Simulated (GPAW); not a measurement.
# Co (P6_3/mmc) in GPAW: notebook

The runs below take Co through relaxation of cell and atoms, with PBEsol+D3(BJ)+ATM, PBEsol+D4.

Everything below comes from runs of GPAW 26.7.0. Logs are shortened: lines on timing, memory, paths and dates and some standing lists are left out, and cuts for length are marked. The log counts tension as positive stress, the text compression.

### 1 The structure

The structure is hexagonal, space group P6_3/mmc (No. 194). Conventional cell: a = 2.472 Å, b = 2.472 Å, c = 4.021 Å, α = 90.00°, β = 90.00°, γ = 120.00°. Co (site symmetry -6m2) is surrounded by 12 Co at 2.47 Å.

### 2 Relaxation of cell and atoms, PBEsol+D3(BJ)+ATM, collinear spin, ferromagnetic start

run.py reads:

```python
from ase import Atoms
from ase.calculators.mixing import SumCalculator
from ase.filters import FrechetCellFilter
from ase.io import write
from ase.optimize import BFGS
from dftd3.ase import DFTD3
from gpaw import GPAW, PW, setup_paths

setup_paths.insert(0, '.')

atoms = Atoms(['Co', 'Co'],
              cell=[[2.4719999032, 0.0, 0.0],
                    [-1.2359999516, 2.1408147143, 0.0],
                    [0.0, 0.0, 4.02114408]],
              scaled_positions=[[0.6666666667, 0.3333333333, 0.75],
                                [0.3333333333, 0.6666666667, 0.25]],
              pbc=True)
atoms.set_initial_magnetic_moments([2.0, 2.0])

calc = GPAW(mode=PW(600),
            xc='PBEsol',
            kpts={'size': (9, 9, 5), 'gamma': True},
            occupations={'name': 'fermi-dirac', 'width': 0.05},
            nbands=21,
            convergence={'density': 1e-05, 'forces': 0.0001},
            maxiter=150,
            txt='gpaw.txt')
atoms.calc = SumCalculator([calc, DFTD3(damping='d3bj', params_tweaks=dict(method='pbesol', atm=True))])
opt = BFGS(FrechetCellFilter(atoms), trajectory='relax.traj', logfile='-')
done = opt.run(fmax=0.02, steps=60)
calc.write('gs.gpw')
write('result.traj', atoms)
print('Converged:', done)
print('Cell:', atoms.cell.cellpar().round(4))
print('Volume:', round(atoms.get_volume(), 4))
print(atoms.get_scaled_positions().round(5))
```

Potentials or basis: PAW data sets generated in the run's folder for this functional, pw.

Run with:

```bash
$ gpaw-setup -f PBEsol Co
$ OMP_NUM_THREADS=1 python run.py
```

gpaw.txt:

```text
__  _  _
 | _ |_)|_||  |
 |__||  | ||/\| - 26.7.0

Input parameters:
  mode=PW(ecut=600.0),
  convergence={'density': 1e-05, 'forces': 0.0001},
  kpts=MonkhorstPack(size=(9, 9, 5), gamma=True),
  maxiter=150,
  nbands=21,
  occupations=Occupations(name='fermi-dirac', width=0.05),
  xc=XC(name='PBEsol')

Diagonalizing LCAO Hamiltonian
Converting LCAO to pw mode

          Co

        Co

Atoms  # Å, Bohr magnetons
|   | symbol |         x |        y |        z |    initial magnetic moments |
|---|--------|-----------|----------|----------|-----------------------------|
| 0 |     Co |  1.236000 | 0.713605 | 3.015858 | ( 0.0000,  0.0000,  2.0000) |
| 1 |     Co | -0.000000 | 1.427210 | 1.005286 | ( 0.0000,  0.0000,  2.0000) |

Unit cell  # Å
| periodic |         x |        y |        z |  lengths |     angles |
|----------|-----------|----------|----------|----------|------------|
|      yes |  2.472000 | 0.000000 | 0.000000 | 2.472000 |  90.000000 |
|      yes | -1.236000 | 2.140815 | 0.000000 | 2.472000 |  90.000000 |
|      yes |  0.000000 | 0.000000 | 4.021144 | 4.021144 | 120.000000 |

Number of symmetries: 12
Symmetry operations  # r_c * U_cc + t_c -> r_c
|    | kind |            matrix            |
|----|------|------------------------------|
|  0 |  σ   |  1, 1, 0,  0,-1, 0,  0, 0, 1 |
|  1 |  S6  |  1, 1, 0, -1, 0, 0,  0, 0,-1 |
|  2 |  E   |  1, 0, 0,  0, 1, 0,  0, 0, 1 |
|  3 |  C2  |  1, 0, 0, -1,-1, 0,  0, 0,-1 |
|  4 |  C2  |  0, 1, 0,  1, 0, 0,  0, 0,-1 |
|  5 |  C3  |  0, 1, 0, -1,-1, 0,  0, 0, 1 |
|  6 |  S6  |  0,-1, 0,  1, 1, 0,  0, 0,-1 |
|  7 |  σ   |  0,-1, 0, -1, 0, 0,  0, 0, 1 |
|  8 |  σ   | -1, 0, 0,  1, 1, 0,  0, 0, 1 |
|  9 |  i   | -1, 0, 0,  0,-1, 0,  0, 0,-1 |
| 10 |  C3  | -1,-1, 0,  1, 0, 0,  0, 0, 1 |
| 11 |  C2  | -1,-1, 0,  0, 1, 0,  0, 0,-1 |
[... 177 lines left out ...]
No gap
No difference between direct/indirect transitions

Stress tensor  # eV/Ang^3
|        x |        y |        z |
|----------|----------|----------|
| 0.037839 | 0.000000 | 0.000000 |
| 0.000000 | 0.037839 | 0.000000 |
| 0.000000 | 0.000000 | 0.043983 |

Forces  # eV/Ang
|       x |        y |        z |
|---------|----------|----------|
| 0.00000 |  0.00000 | -0.00007 |  # Co   0
| 0.00000 | -0.00000 |  0.00007 |  # Co   1

Interpolating wave functions to new cell

          Co

        Co

Atoms  # Å, Bohr magnetons
|   | symbol |         x |        y |        z |    initial magnetic moments |
|---|--------|-----------|----------|----------|-----------------------------|
| 0 |     Co |  1.229762 | 0.710004 | 2.999249 | ( 0.0000,  0.0000,  1.6033) |
| 1 |     Co | -0.000000 | 1.420007 | 0.999751 | ( 0.0000,  0.0000,  1.6033) |

Unit cell  # Å
| periodic |         x |        y |        z |  lengths |     angles |
|----------|-----------|----------|----------|----------|------------|
|      yes |  2.459525 | 0.000000 | 0.000000 | 2.459525 |  90.000000 |
|      yes | -1.229762 | 2.130011 | 0.000000 | 2.459525 |  90.000000 |
|      yes |  0.000000 | 0.000000 | 3.999000 | 3.999000 | 120.000000 |

Number of symmetries: 12
Symmetry operations  # r_c * U_cc + t_c -> r_c
|    | kind |            matrix            |
|----|------|------------------------------|
|  0 |  σ   |  1, 1, 0,  0,-1, 0,  0, 0, 1 |
|  1 |  S6  |  1, 1, 0, -1, 0, 0,  0, 0,-1 |
|  2 |  E   |  1, 0, 0,  0, 1, 0,  0, 0, 1 |
|  3 |  C2  |  1, 0, 0, -1,-1, 0,  0, 0,-1 |
|  4 |  C2  |  0, 1, 0,  1, 0, 0,  0, 0,-1 |
|  5 |  C3  |  0, 1, 0, -1,-1, 0,  0, 0, 1 |
|  6 |  S6  |  0,-1, 0,  1, 1, 0,  0, 0,-1 |
|  7 |  σ   |  0,-1, 0, -1, 0, 0,  0, 0, 1 |
|  8 |  σ   | -1, 0, 0,  1, 1, 0,  0, 0, 1 |
|  9 |  i   | -1, 0, 0,  0,-1, 0,  0, 0,-1 |
| 10 |  C3  | -1,-1, 0,  1, 0, 0,  0, 0, 1 |
| 11 |  C2  | -1,-1, 0,  0, 1, 0,  0, 0,-1 |
[... 175 lines left out ...]
No gap
No difference between direct/indirect transitions

Stress tensor  # eV/Ang^3
|         x |         y |         z |
|-----------|-----------|-----------|
|  0.014578 | -0.000000 |  0.000000 |
| -0.000000 |  0.014578 | -0.000000 |
|  0.000000 | -0.000000 |  0.020851 |

Forces  # eV/Ang
|       x |        y |        z |
|---------|----------|----------|
| 0.00000 |  0.00000 |  0.00002 |  # Co   0
| 0.00000 | -0.00000 | -0.00002 |  # Co   1

Interpolating wave functions to new cell

          Co

        Co

Atoms  # Å, Bohr magnetons
|   | symbol |         x |        y |        z |    initial magnetic moments |
|---|--------|-----------|----------|----------|-----------------------------|
| 0 |     Co |  1.217766 | 0.703078 | 2.965897 | ( 0.0000,  0.0000,  1.5956) |
| 1 |     Co | -0.000000 | 1.406155 | 0.988633 | ( 0.0000,  0.0000,  1.5956) |

Unit cell  # Å
| periodic |         x |        y |         z |  lengths |     angles |
|----------|-----------|----------|-----------|----------|------------|
|      yes |  2.435533 | 0.000000 | -0.000000 | 2.435533 |  90.000000 |
|      yes | -1.217766 | 2.109233 |  0.000000 | 2.435533 |  90.000000 |
|      yes | -0.000000 | 0.000000 |  3.954530 | 3.954530 | 120.000000 |
[... 657 lines left out ...]
          Co

        Co

Atoms  # Å, Bohr magnetons
|   | symbol |         x |        y |        z |    initial magnetic moments |
|---|--------|-----------|----------|----------|-----------------------------|
| 0 |     Co |  1.219543 | 0.704104 | 2.963431 | ( 0.0000,  0.0000,  1.5804) |
| 1 |     Co | -0.000000 | 1.408207 | 0.987810 | ( 0.0000,  0.0000,  1.5804) |

Unit cell  # Å
| periodic |         x |         y |         z |  lengths |     angles |
|----------|-----------|-----------|-----------|----------|------------|
|      yes |  2.439087 |  0.000000 | -0.000000 | 2.439087 |  90.000000 |
|      yes | -1.219543 |  2.112311 | -0.000000 | 2.439087 |  90.000000 |
|      yes | -0.000000 | -0.000000 |  3.951242 | 3.951242 | 120.000000 |

Number of symmetries: 12
Symmetry operations  # r_c * U_cc + t_c -> r_c
|    | kind |            matrix            |
|----|------|------------------------------|
|  0 |  σ   |  1, 1, 0,  0,-1, 0,  0, 0, 1 |
|  1 |  S6  |  1, 1, 0, -1, 0, 0,  0, 0,-1 |
|  2 |  E   |  1, 0, 0,  0, 1, 0,  0, 0, 1 |
|  3 |  C2  |  1, 0, 0, -1,-1, 0,  0, 0,-1 |
|  4 |  C2  |  0, 1, 0,  1, 0, 0,  0, 0,-1 |
|  5 |  C3  |  0, 1, 0, -1,-1, 0,  0, 0, 1 |
|  6 |  S6  |  0,-1, 0,  1, 1, 0,  0, 0,-1 |
|  7 |  σ   |  0,-1, 0, -1, 0, 0,  0, 0, 1 |
|  8 |  σ   | -1, 0, 0,  1, 1, 0,  0, 0, 1 |
|  9 |  i   | -1, 0, 0,  0,-1, 0,  0, 0,-1 |
| 10 |  C3  | -1,-1, 0,  1, 0, 0,  0, 0, 1 |
| 11 |  C2  | -1,-1, 0,  0, 1, 0,  0, 0,-1 |
[... 175 lines left out ...]
Stress tensor  # eV/Ang^3
|         x |         y |         z |
|-----------|-----------|-----------|
| -0.030632 |  0.000000 | -0.000000 |
|  0.000000 | -0.030632 |  0.000000 |
| -0.000000 |  0.000000 | -0.030339 |

Forces  # eV/Ang
|        x |        y |        z |
|----------|----------|----------|
| -0.00000 | -0.00000 | -0.00001 |  # Co   0
|  0.00000 |  0.00000 |  0.00001 |  # Co   1

# Writing to gs.gpw (mode='')
```

stdout:

```text
Step          Energy          fmax
BFGS:    0      -18.616074        0.773081
BFGS:    1      -18.632002        0.526940
BFGS:    2      -18.639797        0.052207
BFGS:    3      -18.640202        0.031661
BFGS:    4      -18.640328        0.028315
BFGS:    5      -18.640372        0.006101
Converged: True
Cell: [  2.4391   2.4391   3.9512  90.      90.     120.    ]
Volume: 20.3572
[[0.66667 0.33333 0.75   ]
 [0.33333 0.66667 0.25   ]]
```

It took 1.9 min on 1 thread of Arm Neoverse V2, shared host; peak memory 0.25 GiB.

What came out:

| Property | Result |
| --- | --- |
| Free energy | -18.6485 eV |
| Relaxed volume | 10.18 Å³/atom |
| Relaxed cell | a = 2.439 Å, b = 2.439 Å, c = 3.951 Å, α = 90.00°, β = 90.00°, γ = 120.00° |
| Space group after relaxing (to 0.05 Å) | P6_3/mmc (No. 194) |
| Energy gained by relaxing | 12.1 meV/atom |
| Ionic steps | 6 |
| Pressure after relaxing | -0.1 GPa |
| Band gap on the k mesh | none (metal or under the smearing width) |
| Net moment | 3.03 μB per cell |
| Site moments | Co +1.58 μB |
| Dispersion energy per atom | -0.359 eV |

The path:
```tsv
step	energy change (eV)	largest force (eV/Å)	pressure (GPa)	volume (Å³)
1	0.0000	0.0001	-10.99	21.28
2	-0.0159	0.0000	-7.40	20.95
3	-0.0237	0.0000	0.52	20.31
4	-0.0241	0.0000	0.00	20.35
5	-0.0243	0.0000	-0.06	20.36
6	-0.0243	0.0000	-0.07	20.36
```

Final structure:
```
Co
1.0
     2.43909    0.00000    0.00000
    -1.21954    2.11231    0.00000
     0.00000    0.00000    3.95124
Co
2
Direct
  0.66667 0.33333 0.75000
  0.33333 0.66667 0.25000
```

Levels at points of the mesh, in eV from the Fermi level:
Spin up:
| k point | band 9 | band 10 | band 11 | band 12 | band 13 | band 14 |
| --- | --- | --- | --- | --- | --- | --- |
| (0.00, 0.00, 0.00) | -1.91 | -0.68 | -0.68 | -0.32 | 6.88 | 22.68 |
Spin down:
```tsv
k point	band 3	band 4	band 5	band 6	band 7	band 8	band 9	band 10	band 11	band 12
(0.00, 0.00, 0.00)	-1.16	-1.13	-1.13	-0.72	-0.72	-0.32	-0.24	-0.24	1.11	1.11
```

Caveat: each step starts from the last one's moments, so a moment once lost doesn't come back; the real-space grid changes only in steps as the cell moves; pairwise dispersion overbinds metals, which lowers pressure and volume.

### 3 Relaxation of cell and atoms, PBEsol+D4, collinear spin, ferromagnetic start

Changes to run.py since step 2:

```diff
@@ -5,3 +5,3 @@
 from ase.optimize import BFGS
-from dftd3.ase import DFTD3
+from dftd4.ase import DFTD4
 from gpaw import GPAW, PW, setup_paths
@@ -27,3 +27,3 @@
             txt='gpaw.txt')
-atoms.calc = SumCalculator([calc, DFTD3(damping='d3bj', params_tweaks=dict(method='pbesol', atm=True))])
+atoms.calc = SumCalculator([calc, DFTD4(method='pbesol')])
 opt = BFGS(FrechetCellFilter(atoms), trajectory='relax.traj', logfile='-')
```

Potentials or basis: PAW data sets generated in the run's folder for this functional, pw.

Run with:

```bash
$ gpaw-setup -f PBEsol Co
$ OMP_NUM_THREADS=1 python run.py
```

Run time: 2 min. Hardware: 1 thread of Arm Neoverse V2, shared host; peak memory 0.25 GiB.

Results (log left out):

```yaml
Free_energy: -18.4543 eV
Relaxed_volume: 10.23 Å³/atom
Relaxed_cell: a = 2.443 Å, b = 2.443 Å, c = 3.958 Å, α = 90.00°, β = 90.00°, γ = 120.00°
Space_group_after_relaxing_to_0.05_Å: P6_3/mmc (No. 194)
Energy_gained_by_relaxing: 9.2 meV/atom
Ionic_steps: 6
Pressure_after_relaxing: -0.1 GPa
Band_gap_on_the_k_mesh: none (metal or under the smearing width)
Net_moment: 3.03 μB per cell
Site_moments: Co +1.58 μB
Dispersion_energy_per_atom: -0.260 eV
```

Step by step:
```tsv
step	energy change (eV)	largest force (eV/Å)	pressure (GPa)	volume (Å³)
1	0.0000	0.0001	-9.83	21.28
2	-0.0124	0.0000	-6.60	20.98
3	-0.0180	0.0000	0.42	20.41
4	-0.0184	0.0000	0.01	20.44
5	-0.0184	0.0000	-0.07	20.45
6	-0.0185	0.0000	-0.09	20.45
```

Final structure:
```yaml
crystal:
  lattice:
    - [2.44265, 0.00000, 0.00000]
    - [-1.22133, 2.11540, 0.00000]
    - [0.00000, 0.00000, 3.95789]
  atoms:
    - { symbol: Co, position: [0.66667, 0.33333, 0.75000] }
    - { symbol: Co, position: [0.33333, 0.66667, 0.25000] }
```

Levels at points of the mesh, in eV from the Fermi level:
Spin up:
| k point | band 9 | band 10 | band 11 | band 12 | band 13 | band 14 |
| --- | --- | --- | --- | --- | --- | --- |
| (0.00, 0.00, 0.00) | -1.90 | -0.68 | -0.68 | -0.32 | 6.83 | 22.64 |
Spin down:
```tsv
k point	band 3	band 4	band 5	band 6	band 7	band 8	band 9	band 10	band 11	band 12
(0.00, 0.00, 0.00)	-1.15	-1.12	-1.12	-0.71	-0.71	-0.32	-0.23	-0.23	1.10	1.10
```

Caveat: each step starts from the last one's moments, so a moment once lost doesn't come back; the real-space grid changes only in steps as the cell moves; pairwise dispersion overbinds metals, which lowers pressure and volume.
